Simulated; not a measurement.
# A film clamped to a substrate in CsCl

All numbers below come from DFT r2SCAN, scalar-relativistic, plane waves, PAW. Settings: plane waves to 500 eV, k-mesh 6×6×6 (Γ-centred), Gaussian smearing 0.05 eV. Spin–orbit coupling is left out, which matters for the heavy elements here. No spin polarisation. Energies are free energies at this smearing, counted from the undisturbed cell; pressure is positive in compression.

Zero of the scan (as given, not relaxed at this level; it stands at 0.2 GPa):

```
Cs Cl
1.0
     4.12300    0.00000    0.00000
     0.00000    4.12300    0.00000
     0.00000    0.00000    4.12300
Cs Cl
1 1
Direct
  0.00000 0.00000 0.00000
  0.50000 0.50000 0.50000
```

The cell (2 atoms, V0 = 70.09 Å³) is strained by p along both x and y and by q along z, fractional coordinates fixed. τp = (1/V0) ∂E/∂p = (σxx + σyy)(1 + p)(1 + q) and τq = (1/V0) ∂E/∂q = σzz(1 + p)², with tension positive.

| p | q | ΔE (meV/atom) | τp (GPa) | τq (GPa) |
| --- | --- | --- | --- | --- |
| 0.000 | 0.000 | 0.00 | -0.48 | -0.24 |
| -0.040 | 0.000 | 22.97 | -5.01 | -1.28 |
| 0.040 | 0.000 | 11.08 | 2.84 | 0.34 |
| 0.000 | -0.040 | 9.29 | -1.37 | -1.95 |
| 0.000 | 0.040 | 4.25 | 0.21 | 1.17 |

Q: Get the second derivatives of the energy density.

A: Central differences give A = ∂τp/∂p = 98 GPa (C11 + C22 + 2 C12), C = ∂τq/∂q = 39 GPa (C33) and the cross term B = ∂τq/∂p = 20.2 GPa (C13 + C23); ∂τp/∂q = 19.7 GPa must equal B, and any difference shows higher-order terms. Steps this large leave an error of some per cent of A or C in all of these, which can swamp a small B. The ions are clamped. In a cubic crystal C11 = C = 39, C12 = B/2 = 10.1 GPa and A should be 2(C11 + C12) = 98 GPa; the bulk modulus is (C11 + 2 C12)/3 = 19.7 GPa.

Q: A film of this crystal grows with z along the normal on a substrate that imposes p. How does its thickness respond, and what does the misfit cost?

A: Count p and q from the stress-free cell. A free surface needs τq = 0, so q = −(B/C) p = -0.52 p. The energy density left is (A − B²/C) p²/2 = M p², with the biaxial modulus M = 44 GPa; a misfit of 1 % costs 0.96 meV/atom, against 1.07 meV/atom if the thickness were held.

At p = 0.080 the energies along q are 63.3 (q = -0.080), 47.9 (q = -0.040), 47.0 (q = 0.000), 57.2 (q = 0.040), 76.3 (q = 0.080) meV/atom.

Q: Does the linear rule hold at this misfit?

A: A parabola through the lowest point and its neighbours has its minimum at q = -0.017, 46.1 meV/atom. With the stress left in the starting cell, τp0 and τq0, linear elasticity gives q = −(τq0 + Bp)/C = -0.035 and E = V0(τp0 p + τq0 q + Ap²/2 + Bpq + Cq²/2)/N = 54.9 meV/atom. The energies differ by more than a tenth, so the quadratic law fails here: the gap holds the anharmonic part, with some error from the wide steps. Cubic terms also shift the vertex of so wide a parabola.

Run times: 25 of the runs behind this (r2SCAN single point; inputs of 2 atoms) needed 3.5 to 9.8 s of wall time each (median 6.2 s), on one thread of Arm Neoverse V1. Launch command: `dft run input.yaml --threads 1 --pin off --max-ram 2560MiB --backend cpu --events-out ev --progress --plain --runs-dir out`. The hosts were shared, and the program was a development build.
